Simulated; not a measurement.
The system is CuO (Tenorite).

```
Cu O
1.0
     2.34185   -1.71130    0.00000
     2.34185    1.71130    0.00000
    -0.85003    0.00000    5.05787
Cu O
2 2
Direct
  0.50000 0.00000 0.50000
  0.00000 0.50000 0.00000
  0.41840 0.58160 0.75000
  0.58160 0.41840 0.25000
```

* Program: an electronic-structure code
* Task: relaxation of cell and atoms
* Functional: BLYP
* Potentials or basis: built-in PAW
* Cutoff: 420 eV (not typed: the program's choice for these potentials)
* k mesh: 10 × 10 × 5
* Occupations: fermi-dirac, width 0.05 eV
* Spin: no spin polarisation

At the start: volume 10.13 Å³/atom.

Where does the relaxation end?

It ends after 22 steps and the volume is 11.65 Å³/atom (+14.9 %); space group P4_2/mmc (No. 131, to 0.05 Å).

The path:
| step | energy change (eV) | largest force (eV/Å) | volume (Å³) |
| --- | --- | --- | --- |
| 1 | 0.0000 | 0.2267 | 40.54 |
| 2 | -0.1438 | 0.2497 | 42.89 |
| 3 | -0.2104 | 0.1378 | 45.06 |
| 4 | -0.2246 | 0.0021 | 44.83 |
| 5 | -0.2329 | 0.0234 | 45.26 |
| 6 | -0.2350 | 0.0044 | 45.03 |
| 7 | -0.2350 | 0.0001 | 45.06 |
| 8 | -0.3163 | 0.0011 | 45.06 |
| 9 | -0.3507 | 0.0063 | 45.88 |
| 10 | -0.3577 | 0.0133 | 46.43 |
| 11 | -0.3590 | 0.0003 | 46.31 |
| 12 | -0.3588 | 0.0006 | 46.34 |
| 13 | -0.3785 | 0.0012 | 46.34 |
| 14 | -0.3828 | 0.0013 | 46.46 |
| 15 | -0.3834 | 0.0001 | 46.55 |
| 16 | -0.3834 | 0.0000 | 46.57 |
| 17 | -0.3861 | 0.0001 | 46.57 |
| 18 | -0.3864 | 0.0001 | 46.59 |
| 19 | -0.3864 | 0.0001 | 46.59 |
| 20 | -0.3866 | 0.0001 | 46.59 |
| 21 | -0.3867 | 0.0000 | 46.59 |
| 22 | -0.3867 | 0.0000 | 46.59 |

Final structure:
```yaml
crystal:
  lattice:
    - [2.11238, -2.11588, 0.16610]
    - [2.11238, 2.11588, 0.16610]
    - [-0.40801, 0.00000, 5.18024]
  atoms:
    - { symbol: Cu, position: [0.50000, 0.00000, 0.50000] }
    - { symbol: Cu, position: [0.00000, 0.50000, 0.00000] }
    - { symbol: O, position: [0.49997, 0.50003, 0.75000] }
    - { symbol: O, position: [0.50003, 0.49997, 0.25000] }
```

Caveat: the plane-wave basis is chosen anew once the cell has moved, so the energies of steps on either side of that aren't comparable; the pressure holds a Pulay correction of +0.8 GPa for the finite cutoff; the volume moved by +15 % from the deposited cell, more than functionals usually miss; the run has no spin polarisation; the PAW data sets come from PBE, with cores solved anew for the run's functional, which leaves a small shift of forces and pressure.

The BLYP cell relaxation behind this (4 atoms in its input) took 4 min of wall time on 2 threads of Intel Xeon at 2.5 GHz (Skylake/Cascade Lake), with a peak memory of 0.48 GiB. Command: `dft run input.yaml --threads 2 --pin off --max-ram 5632MiB --backend cpu --events-out ev --progress --plain --runs-dir out`. The host was shared with other jobs. The program was a development build.
